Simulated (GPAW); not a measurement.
AlNi:

```
Ni Al
1.0
     1.93869   -1.95319    0.00000
     1.93869    1.95319    0.00000
     0.00000    0.00000    3.09943
Ni Al
1 1
Direct
  0.50000 0.50000 0.50000
  0.00000 0.00000 0.00000
```

The cell comes from a database or a generator and needn't be the stable form of this composition.

| Property | Result |
| --- | --- |
| Program | GPAW 26.7.0 |
| Task | relaxation of cell and atoms |
| Functional | PBEsol |
| Dispersion | D3(BJ)+ATM |
| Potentials or basis | PAW data sets generated in the run's folder for this functional |
| Cutoff | 600 eV |
| Basis | pw |
| k mesh | 6 × 6 × 6 |
| Occupations | fermi-dirac, width 0.05 eV |
| Spin | collinear spin, ferromagnetic start |
| Starting moments | [1.0, 0.0] μB |

At the start: pressure -3.0 GPa; volume 11.74 Å³/atom.

How do energy, volume and symmetry change on relaxing?

Over 10 steps the energy falls by 8.1 meV/atom and the volume is 11.54 Å³/atom (-1.7 %); space group P4/mmm (No. 123, to 0.05 Å); moment 0.00 μB per cell.

Step by step:
| step | energy change (eV) | largest force (eV/Å) | pressure (GPa) | volume (Å³) |
| --- | --- | --- | --- | --- |
| 1 | 0.0000 | 0.0000 | -3.04 | 23.47 |
| 2 | -0.0028 | 0.0000 | -2.22 | 23.36 |
| 3 | -0.0084 | 0.0000 | 1.16 | 22.93 |
| 4 | -0.0093 | 0.0000 | 1.29 | 22.91 |
| 5 | -0.0150 | 0.0000 | 0.95 | 22.95 |
| 6 | -0.0159 | 0.0000 | 0.28 | 23.03 |
| 7 | -0.0160 | 0.0000 | -0.04 | 23.07 |
| 8 | -0.0161 | 0.0000 | -0.19 | 23.09 |
| 9 | -0.0161 | 0.0000 | -0.20 | 23.09 |
| 10 | -0.0162 | 0.0000 | -0.09 | 23.08 |

Final structure:
```cif
data_structure
_symmetry_space_group_name_H-M 'P 1'
_symmetry_Int_Tables_number 1
_cell_length_a 2.7814
_cell_length_b 2.7814
_cell_length_c 2.9829
_cell_angle_alpha 90.000
_cell_angle_beta 90.000
_cell_angle_gamma 89.998
_cell_volume 23.08
loop_
_atom_site_label
_atom_site_type_symbol
_atom_site_fract_x
_atom_site_fract_y
_atom_site_fract_z
_atom_site_occupancy
Ni1 Ni 0.50000 0.50000 0.50000 1
Al1 Al 0.00000 0.00000 0.00000 1
```

Caveat: the k mesh is coarse (spacing up to 0.38 Å⁻¹), so the values aren't converged; each step starts from the last one's moments, so a moment once lost doesn't come back; the stock nickel data set gives pressures a few GPa off other programs; the real-space grid changes only in steps as the cell moves; pairwise dispersion overbinds metals, which lowers pressure and volume.

The GPAW run behind this (2 atoms in its input) needed 3.4 min on one thread of Arm Neoverse V2. The host was shared with other jobs, which can slow a run.
